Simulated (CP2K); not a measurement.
The system is TiRh.

```
CELL_PARAMETERS angstrom
2.98800 0.00000 0.00000
0.00000 2.98800 0.00000
0.00000 0.00000 3.35000
ATOMIC_POSITIONS crystal
Rh 0.00000 0.00000 0.00000
Ti 0.50000 0.50000 0.50000
```

```yaml
Program: CP2K 2026.2
Task: relaxation of cell and atoms
Functional: LDA
Potentials_or_basis: GTH_POTENTIALS Rh GTH-PADE-q17, Ti GTH-PADE-q12; TZVP-MOLOPT-PBE-GTH basis
Density_cutoff: 6123 eV
k_mesh: 7 × 7 × 6
Occupations: fermi-dirac, width 0.05 eV
Spin: no spin polarisation
```

At the start: pressure -14.1 GPa; volume 14.95 Å³/atom.

Q: How do energy, volume and symmetry change on relaxing?

A: Over 6 steps the energy falls by 50.8 meV/atom and the volume is 13.87 Å³/atom (-7.3 %); space group P4/mmm (No. 123, to 0.05 Å).

The path:
| step | energy change (eV) | largest force (eV/Å) | volume (Å³) |
| --- | --- | --- | --- |
| 1 | 0.0000 | 0.0000 | 29.91 |
| 2 | -0.0211 | 0.0000 | 29.66 |
| 3 | -0.1001 | 0.0000 | 27.49 |
| 4 | -0.1016 | 0.0000 | 27.77 |
| 5 | -0.1016 | 0.0000 | 27.74 |
| 6 | -0.1016 | 0.0000 | 27.74 |

Final structure:
```yaml
crystal:
  lattice:
    - [2.90855, 0.00000, 0.00000]
    - [0.00000, 2.90855, 0.00000]
    - [0.00000, 0.00000, 3.27894]
  atoms:
    - { symbol: Rh, position: [0.00000, 0.00000, 0.00000] }
    - { symbol: Ti, position: [0.50000, 0.50000, 0.50000] }
```

Caveat: the basis of atomic orbitals isn't converged, which shifts pressures, moduli and gaps.

Timing: the LDA cell relaxation behind this (2 atoms in its input) needed 5.9 min of wall time on one thread of Arm Neoverse V1. Launch command: `OMP_NUM_THREADS=1 cp2k.psmp -i tirh_vcrelax.inp -o tirh_vcrelax.out`. The host was shared with other jobs.
